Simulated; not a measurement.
Input and command of a calculation (plane waves; scalar-relativistic PAW potentials unless the input names others):

```yaml
crystal:
  lattice:
    - [0.0, 2.7215639846, 2.6399170651]
    - [2.7215639846, 0.0, 2.6399170651]
    - [2.7215639846, 2.7215639846, 0.0]
  atoms:
    - { symbol: Zn, position: [0.0, 0.0, 0.0] }
    - { symbol: S, position: [0.75, 0.75, 0.75] }
basis:
  ecutwfc: 420
kpoints:
  mp_grid: { grid: [8, 8, 8] }
hamiltonian:
  xc: pbe
  hubbard: { sites: [{ species: Zn, l: f, u_eff: 4.0 }] }
scf:
  occupations: { method: gaussian, width: 0.05 }
  max_iter: 60
output:
  forces: true
  eigenvalues: true
  stress: true
```

```bash
dft run input.yaml --threads 2 --pin off --max-ram 5120MiB --backend cpu --events-out ev --progress --plain --runs-dir out
```

**Question.** What is wrong with this input?

**Answer.** The program refuses it, because of a U on a shell that isn't there (hamiltonian.hubbard: not typed → {"sites": [{"species": "Zn", "l": "f", "u_eff": 4.0}]}). Without that key it is accepted.

Abridged log:
```
Error: inconsistent input (hamiltonian.hubbard.sites[].l, hamiltonian.hubbard.sites[].shell): the file of Zn doesn't list 4f, and it can't be added: PBE doesn't bind the shell 4f of the free atom, whose level lies at +1.11 eV. Type an atom or ion with it (hamiltonian.pseudopotentials.projection_atoms), take another file or name another shell
```